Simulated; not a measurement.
## Run times of several calculations on GaN with an N vacancy

GaN with an N vacancy, cell charge +3. Cell: 31 atoms, space group P3m1, a = 6.360 Å, b = 6.360 Å, c = 10.332 Å, α = 90.00°, β = 90.00°, γ = 120.00°.

All runs are DFT with the program on 1 thread of Arm Neoverse V1 (aarch64; 8 cores open to the job, memory cap 3.0 GiB, no GPU), a shared host.

Q: Rank the runs by wall time, shortest first.
A. single point at relaxed positions, r2SCAN, 500 eV, 4×4×2 k-points, smearing 0.01 eV
B. single point, PBE, 420 eV, 4×4×2 k-points, smearing 0.01 eV
C. relaxation of the ions, PBE, 420 eV, 4×4×2 k-points, smearing 0.01 eV

A: B (87 s, 0.85 GiB), A (3.2 min, 1.5 GiB), C (6.4 min, 0.98 GiB).
